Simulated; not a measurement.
The system is BaFeO3.

```
Ba Fe O
1.0
     4.02000    0.00000    0.00000
     0.00000    4.02000    0.00000
     0.00000    0.00000    4.02000
Ba Fe O
1 1 3
Direct
  0.00000 0.00000 0.00000
  0.50000 0.50000 0.50000
  0.50000 0.00000 0.50000
  0.00000 0.50000 0.50000
  0.50000 0.50000 0.00000
```

```yaml
Program: an electronic-structure code
Task: relaxation of cell and atoms
Functional: BLYP
Dispersion: D4
Potentials_or_basis: built-in PAW
Cutoff: "420 eV (not typed: the program's choice for these potentials)"
k_mesh: 7 × 7 × 7
Occupations: fermi-dirac, width 0.05 eV
Spin: collinear spin, ferromagnetic start
Starting_moments: "[0.0, 3.0, 0.0, 0.0, 0.0] μB"
```

At the start: volume 12.99 Å³/atom.

Task: How do energy, volume and symmetry change on relaxing?

Result: It ends after 7 steps and the volume is 12.48 Å³/atom (-4.0 %); space group Pm-3m (No. 221, to 0.05 Å); moment 3.80 μB per cell.

The path:
```csv
step,energy change (eV),largest force (eV/Å),volume (Å³)
1,0.0000,0.0000,64.96
2,-0.0499,0.0000,62.81
3,-0.0522,0.0000,62.45
4,-0.0521,0.0000,62.47
5,-0.0440,0.0000,62.47
6,-0.0445,0.0000,62.38
7,-0.0440,0.0000,62.38
```

Final structure:
```
Ba Fe O
1.0
     3.96590    0.00000    0.00000
     0.00000    3.96590    0.00000
     0.00000    0.00000    3.96590
Ba Fe O
1 1 3
Direct
  0.00000 0.00000 0.00000
  0.50000 0.50000 0.50000
  0.50000 0.00000 0.50000
  0.00000 0.50000 0.50000
  0.50000 0.50000 0.00000
```

Caveat: the plane-wave basis is chosen anew once the cell has moved, so the energies of steps on either side of that aren't comparable; the pressure holds a Pulay correction of +0.7 GPa for the finite cutoff; a cell with one magnetic atom can't hold antiferromagnetic order, which such compounds often take; pairwise dispersion overbinds metals, which lowers pressure and volume; the PAW data sets come from PBE, with cores solved anew for the run's functional, which leaves a small shift of forces and pressure.

Time and hardware: the BLYP+D4 cell relaxation behind this (5 atoms in its input) took 7.6 s of wall time on 2 threads of AMD EPYC 9R45 (Zen 5), with a peak memory of 0.5 GiB. Launch command: `dft run input.yaml --threads 2 --pin off --max-ram 5632MiB --backend cpu --events-out ev --progress --plain --runs-dir out`. The host was shared, and the program was a development build.
